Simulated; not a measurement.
**RbAlF4: the gap against volume**

RbAlF4, P4/mmm, a = 3.659 Å, c = 6.266 Å. The structure is a COD entry; whether it is the stable form wasn't checked. The program: r2SCAN, PAW, 500 eV, Γ-centred 6×6×4 mesh on 6 atoms, Gaussian smearing 0.02 eV; no spin polarisation. Shape and atoms are relaxed at each volume; x = ln(V/V0) with V0 = 13.981 Å³/atom. The gap is read at the mesh points alone.

```tsv
x	gap y (eV)
-0.0619	?
-0.0305	8.224
0.0000	8.057
0.0296	7.893
0.0583	7.726
```

Question: Fit a straight line to the other rows, give the volume deformation potential of the gap and its pressure coefficient, and predict the missing gap. B0 = 62.4 GPa.

Answer: Means x = 0.01435, y = 7.9750; Σ(Δx)² = 0.004382, ΣΔxΔy = -0.02454; the slope is their ratio. y = 8.0554 − 5.6003 x. The slope is the deformation potential a = dE_g/d ln V = -5.60 eV, and dE_g/dP = −a/B0 = 89.7 meV/GPa. At x = -0.0619 the fit asked for gives 8.402 eV. The run gave 8.393 eV, so the fit is 0.009 eV too high, 1.3 % of the span of the series, against an rms of 0.003 eV on the fitted rows. The row lies outside the fitted range. With a term in x² added, a fit to the same known rows predicts 8.389 eV, a smaller miss on the other side.

Semilocal functionals give gaps under the measured ones; changes of the gap mostly carry over better.

Cost: 5 runs of about 6.8 core-minutes in all, on Intel Xeon Processor @ 2.50GHz (Skylake/Cascade Lake) (shared hosts).